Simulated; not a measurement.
SrPd2: single run

The command:

```bash
dft run input.yaml --threads 1 --pin off --max-ram 2560MiB --backend cpu --events-out ev --progress --plain --runs-dir out
```

input.yaml:

```yaml
crystal:
  lattice:
    - [0.0, 3.883349, 3.883349]
    - [3.883349, 0.0, 3.883349]
    - [3.883349, 3.883349, 0.0]
  atoms:
    - { symbol: Pd, position: [0.625, 0.625, 0.625] }
    - { symbol: Pd, position: [0.125, 0.625, 0.625] }
    - { symbol: Pd, position: [0.625, 0.625, 0.125] }
    - { symbol: Pd, position: [0.625, 0.125, 0.625] }
    - { symbol: Sr, position: [0.0, 0.0, 0.0] }
    - { symbol: Sr, position: [0.25, 0.25, 0.25] }
  symmetry: { tolerance: 0.0003 }
kpoints:
  mp_grid: { grid: [4, 4, 4], shift: [0, 0, 0] }
magnetization:
  spin_polarized: false
scf:
  occupations: { method: fermi_dirac }
hamiltonian:
  pseudopotentials: { kind: paw }
  xc: pbe
  dispersion: d4
basis:
  ecutwfc: 420
output:
  forces: true
  stress: true
  eigenvalues: true
```

Origin of the cell: a database entry, scaled a little.

The smearing width isn't typed, so it takes its default of 0.1 eV.

Output (shortened):

```
Pseudopotentials: kind: paw
Pseudopotential: Pd, paw, valence charge 18, recommended cutoff 420 eV (normal), Pd.paw
Pseudopotential: Sr, paw, valence charge 10, recommended cutoff 420 eV (normal), Sr.paw
Functional definition: PBE
  exchange = pbe_x(kappa = kappa, mu = beta*pi^2/3)
  correlation = pbe_c(beta = beta)
Crystal: 6 atoms, lattice volume = 117.125 Å³
Basis set: ecut = 420 eV, 2277 PW (Γ), exchange–correlation on 80×80×80 points (8 copies of the dense FFT grid, shifted against one another)
Bands: 56, of which v1, the nominal top of the filled ones, is band 46 counted from 1 (45 counted from 0)
Symmetry: 48 space group operations
Space group: Fd-3m (ITA 227), of the structure as read, at distance tolerance 1.5e-3 Å
k-points: 8 of 64
[… 4 lines left out …]
Initial density: superposition of atomic densities (neutral atoms: chi_scale 0, normalization atom), corrected by the library's trained network
Functional: x = pbe(κ = 0.804, μ = 0.219515), c = pbe(β = 0.066725)
SCF iter   1: F=—  HF=-34985.531245 eV  Δρ=3.60e-3  dr2=8.22e-3
SCF iter   2: F=—  HF=-34985.540463 eV  Δρ=2.18e-3  dr2=4.68e-3
SCF iter   3: F=—  HF=-34985.540089 eV  Δρ=1.07e-3  dr2=9.26e-4
SCF iter   4: F=—  HF=-34985.540016 eV  Δρ=1.52e-4  dr2=2.73e-5
SCF iter   5: F=—  HF=-34985.540014 eV  Δρ=5.78e-5  dr2=4.12e-6
SCF iter   6: F=—  HF=-34985.540014 eV  Δρ=1.29e-5  dr2=2.36e-7
SCF iter   7: F=-34985.540014 eV  HF=-34985.540014 eV  Δρ=4.64e-6  dr2=6.92e-8
SCF 1 converged in 7 iterations: F = -34985.540014 eV  dr2 = 6.92e-8
SCF converged after 7 iterations
Free energy (F): -34985.540014 eV
Harris-Foulkes:  -34985.540014 eV  (|F-HF|=5.98e-8)
Internal energy: -34985.451538 eV  (E = F + TS)
E sigma→0 (E₀):  -34985.495776 eV
Entropy (-TS):   -0.088476 eV (-14.746 meV/atom)
Fermi energy:    15.209415 eV
--- Per-component energies (eV) ---
  E_band       = -931.849082
  E_kinetic    = 2559.523992
  E_local      = -10942.690733  (includes V_loc(G=0)·N_el)
  E_nonlocal   = 1269.984337
  E_hartree    = 4380.825417
  E_xc         = -1027.003960
  E_vxc        = -1178.023392  (∫ρ·V_xc dr)
  E_paw        = -20391.306222  (= ΣΔE_a)
  E_vpaw       = -1402.267892  (= ΣTr[D̂ρ^β])
  E_aug_tail   = 0.000859  (compensation charges beyond the density's cutoff)
  E_ewald      = -10832.821766
  E_disp       = -1.963462  (pairwise vdW)
  E_smearing   = -0.088476  (= −TS)
  Σ components = -34985.540014   (vs F -34985.540014, Δ=0.00e0)
--- Forces (eV/Å), atoms counted from 1 ---
  atom   1  Pd     0.000000    -0.000000     0.000000
  atom   2  Pd     0.000000    -0.000000     0.000000
  atom   3  Pd     0.000000    -0.000000     0.000000
  atom   4  Pd     0.000000    -0.000000    -0.000000
  atom   5  Sr    -0.000000     0.000000     0.000000
  atom   6  Sr    -0.000000     0.000000     0.000000
  max |Σ_I F_I| component: 5.78e-19 eV/Å
--- Stress (GPa, compression-positive) ---
        2.987671       0.000000       0.000000
        0.000000       2.987671       0.000000
        0.000000       0.000000       2.987671
  P = ⅓ Tr σ = 2.9877 GPa (29.877 kbar)
```

Caveats: the k mesh is coarse if the cell is a metal.

It ran for 2.7 s on 1 thread of Arm Neoverse V2, on a shared host, peak memory 0.36 GiB, from the program's own first density.
